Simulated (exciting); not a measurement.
# Si (P1) in exciting: real-space fields with AM05

Aim: the real-space fields of Si with AM05.

Everything below comes from runs of exciting sodium. Logs are shortened: lines on timing, memory, paths and dates and some standing lists are left out, and cuts for length are marked.

## (1) The cell of the first run

The typed cell holds 4 atoms: a = 3.831 Å, b = 3.831 Å, c = 6.333 Å, α = 90.00°, β = 90.00°, γ = 120.00°.

This isn't the form of Si at room conditions, which is diamond.

## (2) Real-space fields, AM05 (atoms moved at random, drawn with an rms of 0.05 Å)

Contents of input.xml:

```xml
<input>
  <title>Si</title>
  <structure speciespath="./" tshift="false">
    <crystal scale="7.2401406968">
      <basevect>1.000000000006 0.000000000000 0.000000000000</basevect>
      <basevect>-0.500000000016 0.866025403801 0.000000000000</basevect>
      <basevect>0.000000000000 0.000000000000 1.652857552402</basevect>
    </crystal>
    <species speciesfile="Si.xml" rmt="2">
      <atom coord="0.662975000000 0.325830000000 0.947981000000"/>
      <atom coord="0.336535000000 0.677665000000 0.442187000000"/>
      <atom coord="0.669181000000 0.323390000000 0.565629000000"/>
      <atom coord="0.351040000000 0.664824000000 0.060459000000"/>
    </species>
  </structure>
  <groundstate do="fromscratch" ngridk="4 4 3" rgkmax="6.5" gmaxvr="14" lmaxapw="10" lmaxmat="10" lmaxvr="8" stype="Fermi Dirac" swidth="0.00183747" nempty="14" ValenceRelativity="iora*" epsengy="1e-05" epspot="1e-05" maxscl="60" outputlevel="low">
    <libxc exchange="XC_GGA_X_AM05" correlation="XC_GGA_C_AM05"/>
  </groundstate>
  <properties>
    <chargedensityplot>
      <plot3d>
        <box grid="20 20 32">
          <origin coord="0 0 0"/>
          <point coord="1 0 0"/>
          <point coord="0 1 0"/>
          <point coord="0 0 1"/>
        </box>
      </plot3d>
    </chargedensityplot>
    <elfplot>
      <plot3d>
        <box grid="20 20 32">
          <origin coord="0 0 0"/>
          <point coord="1 0 0"/>
          <point coord="0 1 0"/>
          <point coord="0 0 1"/>
        </box>
      </plot3d>
    </elfplot>
    <exccplot>
      <plot3d>
        <box grid="20 20 32">
          <origin coord="0 0 0"/>
          <point coord="1 0 0"/>
          <point coord="0 1 0"/>
          <point coord="0 0 1"/>
        </box>
      </plot3d>
    </exccplot>
  </properties>
</input>
```

Contents of Si.xml (basis block):

```
    <basis>
      <default type="lapw" trialEnergy="0.1500" searchE="false"/>
      <custom l="0" type="apw+lo" trialEnergy="0.1500" searchE="true"/>
      <custom l="1" type="apw+lo" trialEnergy="0.1500" searchE="true"/>
      <lo l="0">
        <wf matchingOrder="1" trialEnergy="0.1500" searchE="true"/>
        <wf matchingOrder="2" trialEnergy="0.1500" searchE="true"/>
      </lo>
      <lo l="1">
        <wf matchingOrder="1" trialEnergy="0.1500" searchE="true"/>
        <wf matchingOrder="2" trialEnergy="0.1500" searchE="true"/>
      </lo>
      <lo l="2">
        <wf matchingOrder="0" trialEnergy="0.1500" searchE="false"/>
        <wf matchingOrder="1" trialEnergy="0.1500" searchE="false"/>
        <wf matchingOrder="2" trialEnergy="0.1500" searchE="false"/>
      </lo>
      <lo l="3">
        <wf matchingOrder="0" trialEnergy="0.1500" searchE="false"/>
        <wf matchingOrder="1" trialEnergy="0.1500" searchE="false"/>
        <wf matchingOrder="2" trialEnergy="0.1500" searchE="false"/>
      </lo>
    </basis>
```

Potentials or basis: all-electron LAPW+lo, shipped species files with second energy derivatives, valence relativity iora*.

Run with:

```
$ OMP_NUM_THREADS=1 exciting_smp
```

INFO.OUT:

```text
================================================================================
EXCITING SODIUM started
[... 10 lines left out ...]

 Lattice vectors (cartesian) :
      7.2401406968      0.0000000000      0.0000000000
     -3.6200703485      6.2701457705      0.0000000000
      0.0000000000      0.0000000000     11.9669212312

 Reciprocal lattice vectors (cartesian) :
      0.8678264098      0.5010398113     -0.0000000000
      0.0000000000      1.0020796226      0.0000000000
      0.0000000000     -0.0000000000      0.5250460988

 Unit cell volume                           :     543.2591826314
 Brillouin zone volume                      :       0.4565964486

 Species :    1 (Si)
     parameters loaded from                 :    Si.xml
     name                                   :    silicon

     atomic positions (lattice) :
       1 :   0.66297500  0.32583000  0.94798100
       2 :   0.33653500  0.67766500  0.44218700
       3 :   0.66918100  0.32339000  0.56562900
       4 :   0.35104000  0.66482400  0.06045900

 Total number of atoms per unit cell        :       4

 Spin treatment                             :    spin-unpolarised

 Number of Bravais lattice symmetries       :      24
 Number of crystal symmetries               :       1

 k-point grid                               :       4    4    3
 Total number of k-points                   :      48
 k-point set is reduced with crystal symmetries

 R^MT_min * |G+k|_max (rgkmax)              :       6.50000000

 G-vector grid sizes                        :      36    36    54
 Total number of G-vectors                  :   25139

 Total nuclear charge                       :     -56.00000000
 Total electronic charge                    :      56.00000000

 Number of empty states                     :      14
 Total number of valence states             :      23

 Exchange-correlation type                  :     100
     libxc; exchange: Armiento & Mattsson 05; correlation: Armiento & Mattsson 05 (see libxc for references)

 Smearing scheme                            :    Fermi-Dirac
[... 7 lines left out ...]
* Groundstate module started                                                   *
********************************************************************************
 Output level for this task is set to low

++++++++++++++++++++++++++++++++++++++++++++++++++++++++++++++++++++++++++++++++
[... 5 lines left out ...]
+ SCF iteration number :    1                                                  +
++++++++++++++++++++++++++++++++++++++++++++++++++++++++++++++++++++++++++++++++
 Total energy                               :     -1158.08426845
 _______________________________________________________________
 Fermi energy                               :         0.20065523
 DOS at Fermi energy (states/Ha/cell)       :         2.48985544
 Electron charge: Core leakage              :         0.01514755

++++++++++++++++++++++++++++++++++++++++++++++++++++++++++++++++++++++++++++++++
+ SCF iteration number :    2                                                  +
++++++++++++++++++++++++++++++++++++++++++++++++++++++++++++++++++++++++++++++++
 Total energy                               :     -1157.45232598
 _______________________________________________________________
 Fermi energy                               :         0.20468575
 DOS at Fermi energy (states/Ha/cell)       :         5.15180010
 Electron charge: Core leakage              :         0.01516099

 RMS change in effective potential (target) :  0.136679      ( 0.100000E-04)
 Absolute change in total energy   (target) :  0.631942      ( 0.100000E-04)
 Charge distance                   (target) :  0.245939E-02  ( 0.100000E-04)

++++++++++++++++++++++++++++++++++++++++++++++++++++++++++++++++++++++++++++++++
+ SCF iteration number :    3                                                  +
++++++++++++++++++++++++++++++++++++++++++++++++++++++++++++++++++++++++++++++++
 Total energy                               :     -1157.02628922
 _______________________________________________________________
 Fermi energy                               :         0.20763933
 DOS at Fermi energy (states/Ha/cell)       :         8.25106742
 Electron charge: Core leakage              :         0.01515721

 RMS change in effective potential (target) :  0.100310      ( 0.100000E-04)
 Absolute change in total energy   (target) :  0.426037      ( 0.100000E-04)
 Charge distance                   (target) :  0.186935E-02  ( 0.100000E-04)

++++++++++++++++++++++++++++++++++++++++++++++++++++++++++++++++++++++++++++++++
+ SCF iteration number :    4                                                  +
++++++++++++++++++++++++++++++++++++++++++++++++++++++++++++++++++++++++++++++++
 Total energy                               :     -1157.00693767
 _______________________________________________________________
 Fermi energy                               :         0.21115226
 DOS at Fermi energy (states/Ha/cell)       :        13.02255462
 Electron charge: Core leakage              :         0.01498806

 RMS change in effective potential (target) :  0.454921E-02  ( 0.100000E-04)
 Absolute change in total energy   (target) :  0.193515E-01  ( 0.100000E-04)
 Charge distance                   (target) :  0.293961E-02  ( 0.100000E-04)
[... 101 lines left out ...]
 RMS change in effective potential (target) :  0.108903E-06  ( 0.100000E-04)
 Absolute change in total energy   (target) :  0.148419E-04  ( 0.100000E-04)
 Charge distance                   (target) :  0.108044E-06  ( 0.100000E-04)

++++++++++++++++++++++++++++++++++++++++++++++++++++++++++++++++++++++++++++++++
+ SCF iteration number :   13                                                  +
++++++++++++++++++++++++++++++++++++++++++++++++++++++++++++++++++++++++++++++++
 Total energy                               :     -1156.54198069
 _______________________________________________________________
 Fermi energy                               :         0.21265989
 DOS at Fermi energy (states/Ha/cell)       :        14.12367862
 Electron charge: Core leakage              :         0.01506153

 RMS change in effective potential (target) :  0.166284E-07  ( 0.100000E-04)
 Absolute change in total energy   (target) :  0.887613E-06  ( 0.100000E-04)
 Charge distance                   (target) :  0.482862E-07  ( 0.100000E-04)

++++++++++++++++++++++++++++++++++++++++++++++++++++++++++++++++++++++++++++++++
+ SCF iteration number :   14                                                  +
++++++++++++++++++++++++++++++++++++++++++++++++++++++++++++++++++++++++++++++++
 Total energy                               :     -1156.54198014
 _______________________________________________________________
 Fermi energy                               :         0.21265989
 DOS at Fermi energy (states/Ha/cell)       :        14.12367970
 Electron charge: Core leakage              :         0.01506153

 RMS change in effective potential (target) :  0.831873E-08  ( 0.100000E-04)
 Absolute change in total energy   (target) :  0.541615E-06  ( 0.100000E-04)
 Charge distance                   (target) :  0.812527E-08  ( 0.100000E-04)

++++++++++++++++++++++++++++++++++++++++++++++++++++++++++++++++++++++++++++++++
| Convergency criteria checked for the last 2 iterations                       +
| Convergence targets achieved. Performing final SCF iteration                 +
++++++++++++++++++++++++++++++++++++++++++++++++++++++++++++++++++++++++++++++++
 Total energy                               :     -1156.54197998
 _______________________________________________________________
 Fermi energy                               :         0.21265989
 DOS at Fermi energy (states/Ha/cell)       :        14.12367885
 Electron charge: Core leakage              :         0.01506153

++++++++++++++++++++++++++++++++++++++++++++++++++++++++++++++++++++++++++++++++
[... 9 lines left out ...]
| EXCITING SODIUM stopped                                                      =
================================================================================
```

It took 2.9 min on 1 thread of AMD EPYC 7R43 (Zen 3), shared host; peak memory 0.2 GiB.

Results:

| Property | Result |
| --- | --- |
| Free energy | -31471.1145 eV |
| Band gap on the k mesh | none (metal or under the smearing width) |

Levels at points of the mesh, in eV from the Fermi level:
```tsv
k point	band 6	band 7	band 8	band 9	band 10	band 11
(0.00, 0.00, 0.00)	-0.46	-0.28	0.00	0.73	1.63	1.91
(0.50, 0.00, 0.00)	-3.37	-2.95	-1.79	0.03	1.97	2.90
(0.00, 0.50, 0.00)	-3.25	-3.16	-1.65	0.18	2.13	3.07
(0.50, 0.50, 0.00)	-3.31	-3.03	-1.75	0.10	2.03	2.98
```

Caveat: the k mesh is coarse (spacing up to 0.47 Å⁻¹), so the values aren't converged; the log's total energy holds no entropy term; the free energy is that total less TS from the occupations.
